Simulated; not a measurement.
# YbNi2 (Fd-3m): notebook

One crystal, YbNi2, is run at these levels: PBE; tasks: single point.

Everything below comes from runs of the program. Logs are shortened: lines on timing, memory, paths and dates and some standing lists are left out, and cuts for length are marked.

## Step 1: Starting point

The structure is cubic, space group Fd-3m (No. 227). The conventional cell has a = 7.099 Å, b = 7.099 Å, c = 7.099 Å, α = 90.00°, β = 90.00°, γ = 90.00°. Yb (site symmetry -43m) is surrounded by 12 Ni at 2.94 Å and 4 Yb at 3.07 Å. Ni (site symmetry -3m) is surrounded by 6 Ni at 2.51 Å.

## Step 2: Single point, PBE

Input file input.yaml:

```yaml
crystal:
  lattice:
    - [0.0, 3.5495, 3.5495]
    - [3.5495, 0.0, 3.5495]
    - [3.5495, 3.5495, 0.0]
  atoms:
    - { symbol: Yb, position: [0.75, 0.75, 0.75] }
    - { symbol: Yb, position: [0.5, 0.5, 0.5] }
    - { symbol: Ni, position: [0.125, 0.625, 0.125] }
    - { symbol: Ni, position: [0.125, 0.125, 0.625] }
    - { symbol: Ni, position: [0.625, 0.125, 0.125] }
    - { symbol: Ni, position: [0.125, 0.125, 0.125] }
hamiltonian:
  xc: pbe
  pseudopotentials: { kind: paw }
kpoints:
  mp_grid: { grid: [7, 7, 7] }
scf:
  occupations: { method: fermi_dirac, width: 0.05 }
output:
  forces: true
  stress: true
  eigenvalues: true
  write_density: true
  write_potential: true
  elf: true
  volumetric_format: npy
```

Potentials or basis: built-in PAW.

On the command line:

```bash
> dft run input.yaml --threads 2 --pin off --max-ram 5632MiB --backend cpu --events-out ev --progress --plain --runs-dir out
```

What it wrote:

```text
Warning: RAYON_NUM_THREADS=2 ignored (pool sized by the plan → 2); use --threads N
Engine: dft, x86_64-unknown-linux-gnu
Pseudopotentials: kind: paw
Pseudopotential: Yb, paw, valence charge 24, recommended cutoff 420 eV (normal), Yb.paw
Pseudopotential: Ni, paw, valence charge 18, recommended cutoff 420 eV (normal), Ni.paw
Functional definition: PBE
  parameter kappa = 0.804
  parameter beta = 0.06672455060314922
  exchange = pbe_x(kappa = kappa, mu = beta*pi^2/3)
  correlation = pbe_c(beta = beta)
Crystal: 6 atoms, lattice volume = 89.440 Å³
Basis set: ecut = 420 eV, 1807 PW (Γ), exchange–correlation on 72×72×72 points (8 copies of the dense FFT grid, shifted against one another)
Bands: 72, of which v1, the nominal top of the filled ones, is band 60 counted from 1 (59 counted from 0)
Symmetry: 48 space group operations
Space group: Fd-3m (ITA 227), of the structure as read, at distance tolerance 4.5e-5 Å
k-points: 20 of 343
Non-local potential: Yb, projectors of the file, l = 0: 3, l = 1: 2, l = 2: 2, l = 3: 3
Non-local potential: Ni, projectors of the file, l = 0: 3, l = 1: 2, l = 2: 3, l = 3: 1
PAW form: soft (Blöchl's): semilocal exchange-correlation on the pseudo side does not see the compensation charge
PAW one-centre angular grid: Yb, 590 points (default); XC on 64 Gauss nodes
PAW one-centre angular grid: Ni, 590 points (default); XC on 64 Gauss nodes
Initial density: superposition of atomic densities (neutral atoms: chi_scale 0, normalization atom), corrected by the library's trained network
Initial wavefunctions: pseudopotential atomic-orbital guess
Functional: x = pbe(κ = 0.804, μ = 0.2195149727645171), c = pbe(β = 0.06672455060314922)
SCF iter   1: F=—  HF=-50950.912383 eV  |F-HF|=—  |Δ(HF+E_count)|=         —  Δρ=2.61e-2  dr2=6.35e-1  ethr=1.77e-3  ⟨swp⟩=5.8  Hψ=5957  notcnv=0  defer=17
preconditioner: auto → Kerker (q_TF=auto, 2.865 Å⁻¹)  [metal: Δε(μ)=0.027 eV  Ē_g=8.192 eV  σ=0.050 eV  W_gap=0.13  n_scr=26 (ndim 8)  ℏωp=36.0 eV  f_vac=0.000  D(μ)=9.69/eV (n_scr^D=136)]
SCF iter   2: F=—  HF=-50950.892204 eV  |F-HF|=—  |Δ(HF+E_count)|=   2.02e-2  Δρ=8.15e-3  dr2=7.05e-2  ethr=5.29e-4  ⟨swp⟩=2.0  Hψ=2096  notcnv=0  defer=27
SCF iter   3: F=—  HF=-50950.888171 eV  |F-HF|=—  |Δ(HF+E_count)|=   4.03e-3  Δρ=9.05e-4  dr2=5.62e-4  ethr=5.88e-5  ⟨swp⟩=1.6  Hψ=1749  notcnv=0  defer=62
SCF iter   4: F=—  HF=-50950.888000 eV  |F-HF|=—  |Δ(HF+E_count)|=   1.71e-4  Δρ=4.44e-4  dr2=1.00e-4  ethr=4.68e-7  ⟨swp⟩=2.2  Hψ=2635  notcnv=0  defer=62
SCF iter   5: F=—  HF=-50950.888091 eV  |F-HF|=—  |Δ(HF+E_count)|=   9.13e-5  Δρ=2.57e-4  dr2=2.59e-5  ethr=8.35e-8  ⟨swp⟩=2.0  Hψ=2330  notcnv=0  defer=62
SCF iter   6: F=—  HF=-50950.888127 eV  |F-HF|=—  |Δ(HF+E_count)|=   3.57e-5  Δρ=1.00e-4  dr2=6.52e-6  ethr=2.16e-8  ⟨swp⟩=2.0  Hψ=2491  notcnv=0  defer=62
SCF iter   7: F=—  HF=-50950.888127 eV  |F-HF|=—  |Δ(HF+E_count)|=   3.29e-7  Δρ=2.26e-5  dr2=3.92e-7  ethr=5.44e-9  ⟨swp⟩=2.5  Hψ=2432  notcnv=0  defer=62
SCF iter   8: F=-50950.888127 eV  HF=-50950.888127 eV  |F-HF|=2.76e-8  |Δ(HF+E_count)|=   4.47e-8  Δρ=5.69e-6  dr2=2.48e-8  ethr=8.33e-11  ⟨swp⟩=17.2  Hψ=13210  notcnv=0
SCF 1 converged in 8 iterations: F = -50950.888127 eV  dr2 = 2.48e-8
  Residual-converged pass: ⟨swp⟩=1.1  Hψ=1523  notcnv=0  max |occ|·‖R‖ = 7.0e-9 eV (tolerance 1.0e-8 eV)  dr2=2.48e-8  dr2_onsite=8.06e-8  max |Δocc| = 1.1e-11
SCF converged after 8 iterations
Free energy (F): -50950.888127 eV
Harris-Foulkes:  -50950.888127 eV  (|F-HF|=2.76e-8)
Internal energy: -50950.780649 eV  (E = F + TS)
E sigma→0 (E₀):  -50950.834388 eV
Entropy (-TS):   -0.107478 eV (-17.913 meV/atom)
Fermi energy:    17.469437 eV
--- Per-component energies (eV) ---
  E_band       = -828.151157
  E_kinetic    = 1865.368832
  E_local      = -24552.881721  (includes V_loc(G=0)·N_el)
  E_nonlocal   = 3612.076828
  E_hartree    = 10477.443412
  E_xc         = -675.869304
  E_vxc        = -857.357952  (∫ρ·V_xc dr)
  E_paw        = -21214.222429  (= ΣΔE_a)
  E_vpaw       = -1850.237453  (= ΣTr[D̂ρ^β])
  E_aug_tail   = 0.002050  (compensation charges beyond the density's cutoff)
  E_ewald      = -20462.698318
  E_smearing   = -0.107478  (= −TS)
  E_closure    = -0.000000  (closes the sum)
  Σ components = -50950.888127   (vs F -50950.888127, Δ=0.00e0)
--- Forces (eV/Å), atoms counted from 1 ---
  atom   1  Yb     0.00000000    -0.00000000     0.00000000
  atom   2  Yb    -0.00000000    -0.00000000    -0.00000000
  atom   3  Ni     0.00000000    -0.00000000     0.00000000
  atom   4  Ni     0.00000000    -0.00000000     0.00000000
  atom   5  Ni     0.00000000    -0.00000000     0.00000000
  atom   6  Ni     0.00000000    -0.00000000    -0.00000000
  max |Σ_I F_I| component: 2.31e-18 eV/Å
--- Stress (GPa, compression-positive) ---
        1.960912      -0.000000      -0.000000
       -0.000000       1.960912       0.000000
       -0.000000       0.000000       1.960912
  P = ⅓ Tr σ = 1.9609 GPa (19.609 kbar)
--- Band table (eV; the first three rows and the last of 20) ---
  k-point 0: bands = ["-85.3932", "-85.3731", "-85.3731", "-85.3731", "-45.9418", "-45.8272", "-45.8272", "-45.8272", "-45.7702", "-45.7702", "-45.7321", "-45.7321", "-45.7321", "-45.7126", "-45.7126", "-45.7126", "-33.6899", "-33.5665", "-6.2274", "-6.2274", "-6.2274", "-5.7399", "-5.7399", "-5.7399", "9.9775", "13.8246", "14.1744", "14.1744", "14.1744", "15.1317", "15.1317", "15.1839", "15.1839", "15.1839", "16.5249", "16.5249", "16.5249", "16.5868", "16.5868", "16.5868", "16.6812", "16.6812", "17.0237", "17.0503", "17.0503", "17.0503", "17.0768", "17.1370", "17.1370", "17.1370", "17.2086", "17.2086", "17.2086", "17.2784", "17.2784", "17.2784", "17.3414", "17.3414", "17.5877", "17.5877", "17.5877", "18.0014", "18.0014", "18.0014", "18.4222", "20.1303", "20.1303", "20.1303", "24.5148", "25.2481", "25.2481", "25.7938"]
  k-point 1: bands = ["-85.3925", "-85.3739", "-85.3731", "-85.3731", "-45.9365", "-45.8277", "-45.8253", "-45.8253", "-45.7690", "-45.7690", "-45.7370", "-45.7329", "-45.7329", "-45.7150", "-45.7150", "-45.7126", "-33.6853", "-33.5710", "-6.2393", "-6.2393", "-6.2286", "-5.7439", "-5.7273", "-5.7273", "10.2189", "13.8678", "14.2009", "14.2009", "14.2133", "15.0573", "15.1506", "15.1506", "15.2065", "15.2065", "16.3851", "16.4128", "16.4128", "16.4938", "16.4938", "16.5594", "16.6267", "16.6267", "16.9175", "17.0065", "17.0180", "17.0180", "17.0683", "17.0683", "17.0777", "17.1254", "17.1266", "17.1266", "17.2187", "17.2187", "17.2187", "17.2506", "17.2506", "17.2741", "17.5433", "17.5877", "17.9192", "17.9192", "18.0899", "18.3958", "18.3958", "20.1021", "20.1021", "20.8574", "24.9554", "25.0425", "25.0425", "25.6930"]
  k-point 2: bands = ["-85.3905", "-85.3758", "-85.3731", "-85.3731", "-45.9233", "-45.8294", "-45.8209", "-45.8209", "-45.7649", "-45.7649", "-45.7488", "-45.7365", "-45.7365", "-45.7200", "-45.7200", "-45.7126", "-33.6734", "-33.5829", "-6.2641", "-6.2641", "-6.2368", "-5.7465", "-5.7009", "-5.7009", "10.8951", "13.7653", "14.2736", "14.2736", "14.4130", "14.7343", "15.1910", "15.1910", "15.3147", "15.3147", "15.9523", "16.1129", "16.1334", "16.1334", "16.1832", "16.1832", "16.5057", "16.5830", "16.5830", "16.8380", "16.8380", "16.9578", "17.0431", "17.0431", "17.0991", "17.1263", "17.1263", "17.1356", "17.1713", "17.1976", "17.1976", "17.2400", "17.2400", "17.2601", "17.2610", "17.5877", "18.1948", "18.5830", "18.5830", "18.8514", "18.8514", "20.0348", "20.0348", "21.3864", "24.5639", "24.5639", "24.8359", "25.7613"]
  k-point 19: bands = ["-85.3846", "-85.3818", "-85.3731", "-85.3731", "-45.8825", "-45.8629", "-45.8063", "-45.8046", "-45.7652", "-45.7611", "-45.7543", "-45.7457", "-45.7341", "-45.7334", "-45.7282", "-45.7207", "-33.6366", "-33.6196", "-6.3649", "-6.3375", "-6.0470", "-5.9378", "-5.6284", "-5.6078", "12.8002", "13.2460", "14.0578", "14.3946", "14.8124", "14.9371", "15.1398", "15.1752", "15.1918", "15.2834", "15.4712", "15.6058", "15.6268", "15.7600", "15.9541", "15.9635", "16.2335", "16.3209", "16.3586", "16.4541", "16.7898", "16.8970", "17.0732", "17.0774", "17.1043", "17.1115", "17.1253", "17.1452", "17.1638", "17.1943", "17.2181", "17.2356", "17.2402", "17.2418", "17.2570", "17.2606", "17.4363", "17.9285", "19.4555", "19.9673", "20.2788", "20.3171", "21.4052", "21.4205", "22.6960", "23.1826", "23.6645", "24.0598"]
```

Run time: 3.5 s. Hardware: 2 threads of Intel Xeon 6975P-C (Granite Rapids), shared host; peak memory 0.54 GiB.

Results:

| Property | Result |
| --- | --- |
| Free energy | -50950.8881 eV |
| Pressure | 2.0 GPa |
| Band gap on the k mesh | none (metal or under the smearing width) |

Caveat: without U or exact exchange the f levels are misplaced, which can close gaps and shift moments and volumes.

## Step 3: Single point, PBE, collinear spin, ferromagnetic start

Input file input.yaml:

```yaml
crystal:
  lattice:
    - [0.0, 3.5495, 3.5495]
    - [3.5495, 0.0, 3.5495]
    - [3.5495, 3.5495, 0.0]
  atoms:
    - { symbol: Yb, position: [0.75, 0.75, 0.75], spin: 1.0 }
    - { symbol: Yb, position: [0.5, 0.5, 0.5], spin: 1.0 }
    - { symbol: Ni, position: [0.125, 0.625, 0.125], spin: 1.0 }
    - { symbol: Ni, position: [0.125, 0.125, 0.625], spin: 1.0 }
    - { symbol: Ni, position: [0.625, 0.125, 0.125], spin: 1.0 }
    - { symbol: Ni, position: [0.125, 0.125, 0.125], spin: 1.0 }
hamiltonian:
  xc: pbe
  pseudopotentials: { kind: paw }
magnetization:
  spin_polarized: true
kpoints:
  mp_grid: { grid: [7, 7, 7] }
scf:
  occupations: { method: fermi_dirac, width: 0.05 }
output:
  forces: true
  stress: true
  eigenvalues: true
```

Potentials or basis: built-in PAW.

On the command line:

```bash
> dft run input.yaml --threads 2 --pin off --max-ram 5632MiB --backend cpu --events-out ev --progress --plain --runs-dir out
```

What it wrote:

```text
Warning: where an SCF of this run starts from atoms to list the orders of its open shells, Yb (sites 0, 1, from 0) starts with 0.44 μB on its 4f shell and 0.44 μB on its 5d shell, in the place of the 1.00 μB that the deck gives it: its open shells can hold no more by Hund's first rule. To start from spheres of the given moment, type scf.initial_density.shell_occupations: []
Warning: RAYON_NUM_THREADS=2 ignored (pool sized by the plan → 2); use --threads N
[... 1 set-up line as earlier in the session ...]
[... 96 lines left out ...]
  k-point 1 ↑: bands = ["-85.3923", "-85.3737", "-85.3729", "-85.3729", "-45.9363", "-45.8276", "-45.8251", "-45.8251", "-45.7688", "-45.7688", "-45.7368", "-45.7328", "-45.7328", "-45.7148", "-45.7148", "-45.7124", "-33.6851", "-33.5708", "-6.2392", "-6.2392", "-6.2284", "-5.7437", "-5.7271", "-5.7271", "10.2188", "13.8679", "14.2010", "14.2010", "14.2134", "15.0573", "15.1507", "15.1507", "15.2066", "15.2066", "16.3852", "16.4129", "16.4129", "16.4939", "16.4939", "16.5595", "16.6268", "16.6268", "16.9176", "17.0067", "17.0182", "17.0182", "17.0685", "17.0685", "17.0779", "17.1257", "17.1268", "17.1268", "17.2189", "17.2189", "17.2189", "17.2508", "17.2508", "17.2743", "17.5434", "17.5879", "17.9192", "17.9192", "18.0899", "18.3958", "18.3958", "20.1022", "20.1022", "20.8574", "24.9554", "25.0426", "25.0426", "25.6930", "25.8683", "25.8683", "27.0833", "27.3462"]
  k-point 2 ↑: bands = ["-85.3904", "-85.3756", "-85.3729", "-85.3729", "-45.9231", "-45.8292", "-45.8207", "-45.8207", "-45.7648", "-45.7648", "-45.7486", "-45.7363", "-45.7363", "-45.7198", "-45.7198", "-45.7124", "-33.6732", "-33.5827", "-6.2639", "-6.2639", "-6.2367", "-5.7463", "-5.7007", "-5.7007", "10.8950", "13.7654", "14.2737", "14.2737", "14.4130", "14.7344", "15.1911", "15.1911", "15.3148", "15.3148", "15.9524", "16.1130", "16.1335", "16.1335", "16.1832", "16.1832", "16.5058", "16.5832", "16.5832", "16.8381", "16.8381", "16.9580", "17.0433", "17.0433", "17.0993", "17.1265", "17.1265", "17.1358", "17.1715", "17.1979", "17.1979", "17.2402", "17.2402", "17.2603", "17.2612", "17.5879", "18.1948", "18.5830", "18.5830", "18.8515", "18.8515", "20.0349", "20.0349", "21.3864", "24.5639", "24.5639", "24.8359", "25.7613", "26.1564", "26.1564", "26.3510", "26.3510"]
  k-point 19 ↓: bands = ["-85.3848", "-85.3820", "-85.3733", "-85.3733", "-45.8828", "-45.8632", "-45.8066", "-45.8048", "-45.7654", "-45.7613", "-45.7545", "-45.7459", "-45.7343", "-45.7336", "-45.7284", "-45.7209", "-33.6366", "-33.6196", "-6.3649", "-6.3375", "-6.0470", "-5.9377", "-5.6284", "-5.6077", "12.8001", "13.2459", "14.0578", "14.3946", "14.8123", "14.9370", "15.1397", "15.1751", "15.1916", "15.2833", "15.4710", "15.6057", "15.6267", "15.7599", "15.9540", "15.9633", "16.2333", "16.3207", "16.3584", "16.4539", "16.7896", "16.8968", "17.0730", "17.0772", "17.1041", "17.1113", "17.1251", "17.1451", "17.1636", "17.1941", "17.2179", "17.2354", "17.2400", "17.2416", "17.2568", "17.2604", "17.4362", "17.9284", "19.4554", "19.9672", "20.2788", "20.3171", "21.4052", "21.4205", "22.6960", "23.1826", "23.6644", "24.0598", "26.6384", "26.6565", "27.1928", "28.0292"]
```

It took 19 s on 2 threads of Intel Xeon 6975P-C (Granite Rapids), shared host; peak memory 0.62 GiB.

What came out:

- Free energy: -50950.8881 eV
- Pressure: 2.0 GPa
- Band gap on the k mesh: none (metal or under the smearing width)
- Net moment: 0.00 μB per cell
- Absolute moment: 0.00 μB per cell

Caveat: spin-orbit coupling is left out, which moves the levels of the heavy elements; without U or exact exchange the f levels are misplaced, which can close gaps and shift moments and volumes; the starting moments weren't kept. The state reached can hang on the start; a lower one may exist.

## Step 4: Single point, PBE, non-collinear spin, random start

Input file input.yaml:

```yaml
crystal:
  lattice:
    - [0.0, 3.5495, 3.5495]
    - [3.5495, 0.0, 3.5495]
    - [3.5495, 3.5495, 0.0]
  atoms:
    - { symbol: Yb, position: [0.75, 0.75, 0.75], spin: 0.95, spin_axis: [0.879, -0.089, -0.349] }
    - { symbol: Yb, position: [0.5, 0.5, 0.5], spin: 0.07, spin_axis: [0.011, 0.038, 0.058] }
    - { symbol: Ni, position: [0.125, 0.625, 0.125], spin: 0.44, spin_axis: [0.296, 0.015, -0.325] }
    - { symbol: Ni, position: [0.125, 0.125, 0.625], spin: 0.06, spin_axis: [0.047, -0.027, -0.026] }
    - { symbol: Ni, position: [0.625, 0.125, 0.125], spin: 0.89, spin_axis: [-0.32, -0.75, 0.356] }
    - { symbol: Ni, position: [0.125, 0.125, 0.125], spin: 0.28, spin_axis: [-0.084, 0.072, 0.257] }
hamiltonian:
  xc: pbe
  pseudopotentials: { kind: paw }
magnetization:
  noncollinear: true
  spin_orbit: false
kpoints:
  mp_grid: { grid: [5, 5, 5] }
scf:
  occupations: { method: fermi_dirac, width: 0.05 }
output:
  forces: true
  stress: true
  eigenvalues: true
```

On the command line:

```bash
> dft run input.yaml --threads 2 --pin off --max-ram 5632MiB --backend cpu --events-out ev --progress --plain --runs-dir out
```

Run time: 14 min. Hardware: 2 threads of Intel Xeon 6975P-C (Granite Rapids), shared host; peak memory 2.6 GiB.

The run converged. Its results:

| Quantity | Value |
| --- | --- |
| Free energy | -50950.8858 eV |
| Pressure | 1.9 GPa |
| Band gap on the k mesh | none (metal or under the smearing width) |
| Net moment | 0.14 μB per cell |
| Absolute moment | 0.16 μB per cell |

Levels at points of the mesh, in eV from the Fermi level:
```tsv
k point	band 117	band 118	band 119	band 120	band 121	band 122	band 123	band 124
(0.00, 0.00, 0.00)	0.12	0.12	0.12	0.13	0.13	0.13	0.54	0.54
```

Moments on the atoms (μB; x, y, z):
```
Yb   0.00 -0.05  0.02
Yb   0.00 -0.05  0.02
Ni   0.00 -0.01  0.00
Ni   0.00 -0.01  0.00
Ni   0.00 -0.01  0.00
Ni   0.00 -0.01  0.00
```

Caveat: spin-orbit coupling is left out, which moves the levels of the heavy elements; without U or exact exchange the f levels are misplaced, which can close gaps and shift moments and volumes; the starting moments weren't kept. The state reached can hang on the start; a lower one may exist.

## Step 5: The runs side by side

```csv
spin,k mesh,gap on the mesh (eV),pressure (GPa),moment (μB)
off,7 × 7 × 7,none,2.0,-
"collinear, ferromagnetic start",7 × 7 × 7,none,2.0,0.00
"non-collinear, random start",5 × 5 × 5,none,1.9,0.14
```

Alike in all rows: task single point; level PBE; potentials or basis built-in PAW; cell as given; cutoff (eV) 420; smearing fermi-dirac 0.05 eV.

Every run on the cell as given and a fine mesh finds a metal.

Caveats: without U or exact exchange the f levels are misplaced, which can close gaps and shift moments and volumes; spin-orbit coupling is left out, which moves the levels of the heavy elements (some runs); the starting moments weren't kept (some runs).

Absolute energies hang on the potentials; compare differences alone.
